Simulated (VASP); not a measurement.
Runs of VASP 6.6.1 on In2Au. Symmetry: Fm-3m, No. 225, cubic system. Conventional cell: a = 6.502 Å, b = 6.502 Å, c = 6.502 Å, α = 90.00°, β = 90.00°, γ = 90.00°. Au (site symmetry m-3m) has 8 In at 2.82 Å as nearest neighbours. In (site symmetry -43m) is surrounded by 4 Au at 2.82 Å. 

```csv
task,level,spin,cell,k mesh,cutoff (eV),gap on the mesh (eV),pressure (GPa),relaxed volume (Å³/atom)
band structure,PBEsol,"SOC, no magnetisation",as given,5 × 5 × 5,520,-,0.9,-
relaxation of cell and atoms,BLYP,off,relaxed,7 × 7 × 7,600,none,0.0,(a)
relaxation of cell and atoms,RPBE,off,relaxed,7 × 7 × 7,600,none,0.0,26.13
band structure,LAK,off,as given,7 × 7 × 7,520,-,7.2,-
```

Alike in all rows: potentials or basis VASP PAW PBE potentials, release 64 (Au, In_d); smearing fermi-dirac 0.05 eV.

Fill in the values left out.

(a) 27.84.

Caveats: the PAW data sets were made with another functional, which shifts forces and pressure a little; the volume moved by over 15 % at a fixed basis, so the end points are rough (some runs); the volume moved by +22 % from the deposited cell, more than functionals usually miss (some runs); the volume moved by +14 % from the deposited cell, more than functionals usually miss (some runs); spin-orbit coupling is left out, which moves the levels of the heavy elements (some runs).

A k mesh can miss the band edges, and rows without SOC leave out spin-orbit coupling on Au, In.

A gap of «none» marks a metal or a gap under the smearing width.

Runs at the PBE level aren't shown here.

Wall-clock times with 3 atoms in the input: RPBE cell relaxation, 5.1 min; LAK band structure, 6.4 min; BLYP cell relaxation, 7 min; PBEsol band structure with spin-orbit coupling, 9.7 min. They ran on one MPI rank of Intel Xeon 6975P-C (Granite Rapids) or Intel Xeon Platinum 8488C (Sapphire Rapids). Launch command of the longest: `mpirun -np 1 vasp_ncl > vasp.out`. The times give a sense of scale, and aren't a controlled comparison. The hosts were shared with other jobs.
